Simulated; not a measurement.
## A sublattice moved along a line in NaCN

Theory: DFT LDA, scalar-relativistic, plane waves, PAW. Settings: plane waves to 420 eV, k-mesh 8×8×8 (Γ-centred), Gaussian smearing 0.05 eV. No spin polarisation. Energies are free energies at this smearing, counted from the undisturbed cell; pressure is positive in compression.

Zero of the scan (as given, not relaxed at this level; it stands at -3.8 GPa, and it needn't be the usual structure):

```
CELL_PARAMETERS angstrom
-1.84283 2.80521 2.41487
1.84283 -2.80521 2.41487
1.84283 2.80521 -2.41487
ATOMIC_POSITIONS crystal
Na 0.01142 0.01142 0.00000
C 0.61613 0.11613 0.50000
N 0.37245 0.87245 0.50000
```

Every C atom is moved by x along the Cartesian unit vector (-0.695, 0.000, 0.719); the cell and all other atoms stay fixed.

```tsv
x (Å)	ΔE (meV/cell)	force along x on the moved atoms (eV/Å)	pressure (GPa)	gap on the mesh (eV)
-0.1000	230.4	5.48	6.5	5.36
-0.0750	114.4	3.82	3.6	5.28
-0.0500	38.8	?	?	5.21
-0.0250	1.5	?	?	5.13
0.0000	0.0	-0.63	-3.8	5.04
0.0250	32.0	-1.92	-5.9	4.90
0.0500	95.1	-3.11	-7.9	4.76
0.0750	186.9	-4.21	-9.7	4.62
0.0875	242.8	-4.73	-10.5	4.55
0.1000	?	-5.22	-11.3	?
```

Q: Give the withheld values.

A: force along x on the moved atoms (eV/Å) at x (Å) = -0.0500: 2.24; pressure (GPa) at x (Å) = -0.0500: 1.0; force along x on the moved atoms (eV/Å) at x (Å) = -0.0250: 0.76; pressure (GPa) at x (Å) = -0.0250: -1.5; ΔE (meV/cell) at x (Å) = 0.1000: 305.0; gap on the mesh (eV) at x (Å) = 0.1000: 4.47.

Time and hardware: 10 of the runs behind this (LDA single point; inputs of 3 atoms) took 7.2 to 12 s of wall time each (median 10 s), on one thread (processor not recorded). Launch command: `dft run input.yaml --threads 1 --pin off --max-ram 1228MiB --backend cpu --events-out ev --progress --plain --runs-dir out`. The program was a development build.
